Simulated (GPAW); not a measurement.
Crystal: ZnS (Wurtzite-2H).

```
Zn S
1.0
     3.81100    0.00000    0.00000
    -1.90550    3.30042    0.00000
     0.00000    0.00000    6.23400
Zn S
2 2
Direct
  0.66667 0.33333 0.50000
  0.33333 0.66667 0.00000
  0.66667 0.33333 0.88500
  0.33333 0.66667 0.38500
```

* Program: GPAW 26.7.0
* Task: relaxation of cell and atoms
* Functional: BLYP
* Dispersion: D3
* Potentials or basis: PAW data sets generated in the run's folder for this functional
* Cutoff: 600 eV
* Basis: pw
* k mesh: 6 × 6 × 3
* Occupations: fermi-dirac, width 0.05 eV
* Spin: no spin polarisation

At the start: pressure 0.3 GPa; volume 19.60 Å³/atom.

How do energy, volume and symmetry change on relaxing?

Over 7 steps the energy falls by 6.1 meV/atom and the volume is 19.62 Å³/atom (+0.1 %); space group P6_3mc (No. 186, to 0.05 Å).

The path:
```tsv
step	energy change (eV)	largest force (eV/Å)	pressure (GPa)	volume (Å³)
1	0.0000	0.3353	0.33	78.41
2	-0.0064	0.2898	0.24	78.44
3	-0.0222	0.0328	-0.08	78.62
4	-0.0227	0.0193	-0.05	78.59
5	-0.0229	0.0208	-0.05	78.58
6	-0.0244	0.0252	0.01	78.50
7	-0.0245	0.0071	0.01	78.49
```

Final structure:
```xyz
4
Lattice="3.8047 0.0000 0.0000 -1.9023 3.2950 0.0000 0.0000 0.0000 6.2607" Properties=species:S:1:pos:R:3 pbc="T T T"
Zn    1.9023    1.0983    3.1670
Zn    0.0000    2.1966    0.0368
S     1.9023    1.0983    5.5043
S     0.0000    2.1966    2.3737
```

Caveat: the real-space grid changes only in steps as the cell moves.

Run time: the BLYP+D3 cell relaxation behind this (4 atoms in its input) took 64 s of wall time on one thread of AMD EPYC 9R45 (Zen 5). The host was shared, so the time is rough.
